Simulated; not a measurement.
A crystal relaxed with r2SCAN has space group P-42_1c (No. 114) and a = 6.929 Å, c = 7.097 Å.

| atom | site | x | y | z |
| --- | --- | --- | --- | --- |
| Xx | 4d | 0.0000 | 0.5000 | 0.4167 |
| Xx | 2a | 0.0000 | 0.0000 | 0.0000 |
| P | 2b | 0.0000 | 0.0000 | 0.5000 |
| S | 8e | 0.3089 | 0.3488 | 0.1655 |

With r2SCAN the gap is 2.67 eV and direct, at Γ. HSE06 gives a direct gap of 3.37 eV at Γ. Meshes: r2SCAN 4×4×4, HSE06 2×2×2. r2SCAN's ε∞ is 3.9 along x and y, 3.8 along z.

Q: Which element is Xx?
A. K
B. Cs
C. Na
D. H

A: C. Xx is Na: Na3PS4 (P-42_1c) from a database of computed structures. Na has 6 S at 2.82–2.98 Å; Na has 8 S at 2.91–3.44 Å; P has 4 S at 2.06 Å; S has 1 P at 2.06 Å and 5 Na at 2.82–3.44 Å.

The values are computed, spin-unpolarised, and not measurements.

The meshes of the hybrids are coarse, so their gaps aren't converged to the digits shown.

For a response run the program warns that the ground state's bands aren't all converged, so ε∞ carries an extra error.

Time and hardware: 7 timed runs behind this (inputs of 16 atoms) needed 9.1 s to 1.8 min of wall time each (median 19 s), on one NVIDIA H100 GPU, with 2 threads of AMD EPYC 7R13 (Zen 3). The hosts were shared with other jobs. The program was a development build.
